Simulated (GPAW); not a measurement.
Here is a GPAW 26.7.0 calculation.

File run.py:

```python
from ase.filters import FrechetCellFilter
from ase.io import read, write
from ase.optimize import BFGS
from ase.units import GPa
from gpaw import GPAW, PW, setup_paths

setup_paths.insert(0, '.')

atoms = read('POSCAR')

calc = GPAW(mode=PW(800),
            xc='PBEsol',
            kpts={'size': (7, 7, 4), 'gamma': True},
            occupations={'name': 'fermi-dirac', 'width': 0.05},
            nbands=24,
            convergence={'density': 1e-05, 'forces': 0.0001},
            maxiter=150,
            txt='gpaw.txt')
atoms.calc = calc
opt = BFGS(FrechetCellFilter(atoms, scalar_pressure=20 * GPa), trajectory='relax.traj', logfile='-')
done = opt.run(fmax=0.02, steps=60)
calc.write('gs.gpw')
write('result.traj', atoms)
print('Converged:', done)
print('Cell:', atoms.cell.cellpar().round(4))
print('Volume:', round(atoms.get_volume(), 4))
print(atoms.get_scaled_positions().round(5))
```

The input POSCAR:

```
MgAl2C2
1.0
    3.3770000000      0.0000000000      0.0000000000
   -1.6885000000      2.9245677886      0.0000000000
    0.0000000000      0.0000000000      5.8170000000
Al Mg C
2 1 2
Direct
    0.6666666667      0.3333333333      0.6227000000
    0.3333333333      0.6666666667      0.3773000000
    0.0000000000      0.0000000000      0.0000000000
    0.6666666667      0.3333333333      0.2654000000
    0.3333333333      0.6666666667      0.7346000000
```

Potentials or basis: PAW data sets generated in the run's folder for this functional, pw.

Run with:

```console
$ gpaw-setup -f PBEsol Al C Mg
$ OMP_NUM_THREADS=1 python run.py
```

Problem. Predict the space group after relaxing (to 0.05 Å).

Solution. P-3m1 (No. 164).

Problem. What does it give for the relaxed volume?

Solution. 10.16 Å³/atom.

Problem. What does it give for the band gap on the k mesh?

Solution. 1.71 eV, indirect (least direct gap 3.13 eV).

Problem. Estimate the relaxed cell.

Solution. a = 3.277 Å, b = 3.277 Å, c = 5.462 Å, α = 90.00°, β = 90.00°, γ = 120.00°.

The path:
```
step  energy change (eV)  largest force (eV/Å)  pressure (GPa)  volume (Å³)
   1              0.0000                3.0734            1.12        57.45
   2             -0.2374                2.1898            2.11        56.79
   3             -0.3828                0.5954            9.62        54.24
   4             -0.3557                0.5714           11.12        53.75
   5             -0.1085                0.1835           20.95        50.82
   6             -0.1225                0.0272           20.43        50.90
   7             -0.1302                0.0700           20.11        50.94
   8             -0.1364                0.1596           19.80        50.96
   9             -0.1349                0.1743           19.73        50.92
  10             -0.1270                0.0949           19.93        50.84
  11             -0.1224                0.0248           20.09        50.80
  12             -0.1221                0.0174           20.10        50.80
```

Caveat: the real-space grid changes only in steps as the cell moves; an odd mesh through Γ misses points on the zone boundary, where band edges often lie.

Run time: the PBEsol cell relaxation behind this (5 atoms in its input) needed 2.9 min of wall time on one thread of Intel Xeon 6975P-C (Granite Rapids). The host was shared with other jobs.
